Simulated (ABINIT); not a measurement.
Input of an ABINIT 10.8.3 (patched build) run:

The input run.abi:

```
ndtset 2

pp_dirpath "./"
pseudos "Se.GGA_PBE-JTH.xml, Ti.GGA_PBE-JTH.xml, S.GGA_PBE-JTH.xml"

acell 3.4882679803 3.4882679802 6.18189375 Angstrom
rprim
     1.0000000000     0.0000000000     0.0000000000
    -0.5000000000     0.8660254038     0.0000000000
     0.0000000000     0.0000000000     1.0000000000
ntypat 3
znucl 34 22 16
natom 3
typat 1 2 3
xred
     0.6666666667     0.3333333333     0.2432106800
     0.3333333333     0.6666666667     0.9859768000
     0.0000000000     0.0000000000     0.7708135100

ecut 653.073270 eV
pawecutdg 46.0

ixc -497498
usekden 1
pawxcdev 0

occopt 3
tsmear 0.00183747

nstep 100

iomode 3
prtwf 0
prteig 0
prtebands 0
enunit 1
prtden1 1
prtkden1 1

kptopt1 1
ngkpt1 9 9 5
nshiftk1 1
shiftk1 0.0 0.0 0.0
nband1 16
tolvrs1 1.0e-7

iscf2 -2
getden2 1
getkden2 1
nband2 22
nbdbuf2 4
tolwfr2 1.0e-11
kptopt2 -7
ndivsm2 5
prteig2 1
kptbounds2
     0.0000000000     0.0000000000     0.0000000000
     0.5000000000     0.0000000000     0.0000000000
     0.3333333333     0.3333333333     0.0000000000
     0.0000000000     0.0000000000     0.0000000000
     0.0000000000     0.0000000000     0.5000000000
     0.5000000000     0.0000000000     0.5000000000
     0.3333333333     0.3333333333     0.5000000000
     0.0000000000     0.0000000000     0.5000000000
```

Potentials or basis: JTH PAW PBE v2.0.

The run is started by

```sh
$ abinit run.abi > log 2>&1
```

**Question.** What does it give for the pressure?

**Answer.** 1.7 GPa.

**Question.** Estimate the largest force.

**Answer.** 0.021 eV/Å.

**Question.** Predict the band gap on the k mesh.

**Answer.** None (metal or under the smearing width).

Levels at the corners of the path, in eV from the Fermi level:
| point | band 9 | band 10 | band 11 | band 12 | band 13 | band 14 | band 15 | band 16 |
| --- | --- | --- | --- | --- | --- | --- | --- | --- |
| Γ | -3.14 | -0.70 | 0.10 | 0.10 | 0.38 | 0.38 | 0.94 | 3.45 |
| M | -3.19 | -3.09 | -2.65 | -1.58 | 0.15 | 1.36 | 1.76 | 3.42 |
| K | -4.21 | -2.96 | -2.83 | -2.71 | 1.08 | 1.46 | 1.70 | 2.61 |
| Γ | -3.14 | -0.70 | 0.10 | 0.10 | 0.38 | 0.38 | 0.94 | 3.45 |
| A | -3.12 | -2.52 | 0.01 | 0.01 | 0.38 | 0.38 | 1.36 | 3.61 |
| L | -3.16 | -3.10 | -1.80 | -1.43 | -0.03 | 1.36 | 1.73 | 3.27 |
| H | -4.29 | -3.22 | -2.55 | -2.53 | 1.08 | 1.31 | 1.43 | 3.02 |
| A | -3.12 | -2.52 | 0.01 | 0.01 | 0.38 | 0.38 | 1.36 | 3.61 |

Caveat: the PAW data sets were made with another functional, which shifts forces and pressure a little.

Timing: the r2SCAN band structure behind this (3 atoms in its input) took 20 min of wall time on one thread of Intel Xeon at 2.5 GHz (Skylake/Cascade Lake). The host was shared, so the time is rough.
